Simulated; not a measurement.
Runs of the program on InP. Symmetry: Fm-3m, No. 225, cubic system. Conventional cell: a = 5.538 Å, b = 5.538 Å, c = 5.538 Å, α = 90.00°, β = 90.00°, γ = 90.00°. In (site symmetry m-3m) is surrounded by 6 P at 2.77 Å. P (site symmetry m-3m) is surrounded by 6 In at 2.77 Å. Measurements of this composition are mostly on another form, of space group No. 216.

```csv
task,level,cutoff (eV),pressure (GPa),V0 of scaled cells (Å³/atom),B0 (GPa)
equation of state,r2SCAN,-,-,20.70,85
band structure,PBEsol,195,-3.4,-,-
band structure,LDA,196,-5.1,-,-
equation of state,PBEsol,-,-,(a),85
```

Alike in all rows: potentials or basis all-electron LAPW, scalar-relativistic; no spin polarisation; cell as given; k mesh 8 × 8 × 8; smearing fermi-dirac 0.05 eV; basis error allowed 0.001 eV/atom.

**Question.** Fill in the values left out.

**Answer.** (a) 20.31.

Runs at the PBE level aren't shown here.

Cost: 4 timed runs behind this (inputs of 2 atoms) took 11 to 93 s of wall time each, on one thread of AMD EPYC 7R43 (Zen 3). The hosts were shared, so the times are rough. The program was a development build.
